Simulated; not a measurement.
MnAu4, 5 atoms in the cell. Symmetry: I4/m, No. 87, tetragonal system. The conventional cell has a = 6.531 Å, b = 6.531 Å, c = 4.002 Å, α = 90.00°, β = 90.00°, γ = 90.00°. Au (site symmetry m) has 9 Au at 2.85 to 2.98 Å and 3 Mn at 2.86 to 2.93 Å as nearest neighbours. Around Mn (site symmetry 4/m) lie 12 Au at 2.86 to 2.93 Å. The cell is a database's computed one.

* Program: an electronic-structure code
* Task: band structure
* Functional: PBE
* Potentials or basis: built-in PAW
* Cutoff: 420 eV (not typed: the program's choice for these potentials)
* k mesh: 6 × 6 × 6
* Occupations: fermi-dirac, width 0.05 eV
* Spin: non-collinear spin, ferromagnetic start, spin-orbit coupling
* Starting moments: [[0.0, 0.0, 0.0], [0.0, 0.0, 0.0], [0.0, 0.0, 0.0], [0.0, 0.0, 0.0], [4.0, 0.0, 0.0]] μB
* Path: [["G", "X", "M", "G", "Z", "P", "N", "Z1", "M"], ["X", "P"]]
* Points for each segment of the path: 14

Potentials or basis: built-in PAW.

Run with:

```console
$ dft run input.yaml --threads 2 --pin off --max-ram 5632MiB --backend cpu --events-out ev --progress --plain --runs-dir out
```

Hardware: 2 threads of Intel(R) Xeon(R) 6975P-C (Granite Rapids), with other jobs on the host.

Question: Estimate the wall time of this run.

Answer: Wall time 2.4 min on 2 threads of Intel(R) Xeon(R) 6975P-C (Granite Rapids), with other jobs on the host, peak memory 1.4 GiB. Counts: scf iterations 15, plane waves 1671, k points 68, bands 103.
